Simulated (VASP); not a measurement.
Set up this calculation in VASP 6.6.1, as the native input.

* Task: single point
* Functional: PBEsol
* Potentials or basis: VASP PAW PBE potentials, release 64 (Ca_sv, S)
* Cutoff: 520 eV
* k mesh: 8 × 8 × 8
* Occupations: gaussian, width 0.05 eV
* Spin: no spin polarisation
* Dipole correction: no
* Further INCAR settings: ALGO = Normal; EDIFF = 1e-06; NBANDS = 15

The structure of CaS lies in POSCAR:

```
CaS
1.0
    0.0000000000      2.9140750000      2.7719250000
    2.9140750000      0.0000000000      2.7719250000
    2.9140750000      2.9140750000      0.0000000000
Ca S
1 1
Direct
    0.0000000000      0.0000000000      0.0000000000
    0.5000000000      0.5000000000      0.5000000000
```

The cell isn't the ideal one: strain +0.025 along x and y, -0.025 along z, atoms carried along.

These files were run (other wordings do the same):

INCAR

```
SYSTEM = CaS
ALGO = Normal
EDIFF = 1E-6
ENCUT = 520
GGA = PS
ISIF = 2
ISMEAR = 0
LASPH = .True.
LCHARG = .False.
LREAL = .False.
LWAVE = .False.
NBANDS = 15
NELM = 100
PREC = Accurate
SIGMA = 0.05
```

KPOINTS

```
k-points
0
Gamma
  8 8 8
  0 0 0
```

Potentials or basis: VASP PAW PBE potentials, release 64 (Ca_sv, S).

Command:

```sh
$ cat potpaw_PBE.64/Ca_sv/POTCAR potpaw_PBE.64/S/POTCAR > POTCAR
$ mpirun -np 1 vasp_std > vasp.out
```

Results of the run:

```json
{"Pressure": "-2.4 GPa", "Band gap on the k mesh": "2.23 eV, indirect (least direct gap 3.01 eV)"}
```

Caveat: the PAW data sets were made with another functional, which shifts forces and pressure a little.

Run time: 32 s on 1 thread of Intel(R) Xeon(R) Platinum 8259CL CPU @ 2.50GHz (Skylake/Cascade Lake), with other jobs on the host, peak memory 0.2 GiB.
